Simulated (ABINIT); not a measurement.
PIr2:

```xyz
3
Lattice="0.0000 2.7675 2.7675 2.7675 0.0000 2.7675 2.7675 2.7675 0.0000" Properties=species:S:1:pos:R:3 pbc="T T T"
Ir    4.1513    4.1513    4.1513
Ir    1.3838    1.3838    1.3838
P     0.0000    0.0000    0.0000
```

| Item | Value |
| --- | --- |
| Program | ABINIT 10.8.3 (patched build) |
| Task | relaxation of cell and atoms |
| Functional | LDA |
| Potentials or basis | PseudoDojo NC SR LDA v0.4.1 standard |
| Cutoff | 816 eV |
| k mesh | 6 × 6 × 6 |
| Occupations | fermi-dirac, width 0.05 eV |
| Spin | no spin polarisation |

At the start: pressure -5.1 GPa; volume 14.13 Å³/atom.

Task: Where does the relaxation end?

Result: Over 4 steps the energy falls by 3.8 meV/atom and the volume is 13.90 Å³/atom (-1.7 %); space group Fm-3m (No. 225, to 0.05 Å).

Step by step:
```csv
step,energy change (eV),largest force (eV/Å),pressure (GPa),volume (Å³)
1,0.0000,0.0000,-5.09,42.39
2,-0.0113,0.0000,-0.36,41.74
3,-0.0114,0.0000,0.01,41.69
4,-0.0114,0.0000,0.00,41.69
```

Final structure:
```
Ir P
1.0
     0.00000    2.75209    2.75209
     2.75209    0.00000    2.75209
     2.75209    2.75209    0.00000
Ir P
2 1
Cartesian
  4.1281 4.1281 4.1281
  1.3760 1.3760 1.3760
  0.0000 0.0000 0.0000
```

The LDA cell relaxation behind this (3 atoms in its input) took 27 s of wall time on 4 MPI ranks of Intel Xeon 6975P-C (Granite Rapids). Command: `mpirun --bind-to none -np 4 abinit run.abi > log 2>&1`. The host was shared with other jobs, which can slow a run.
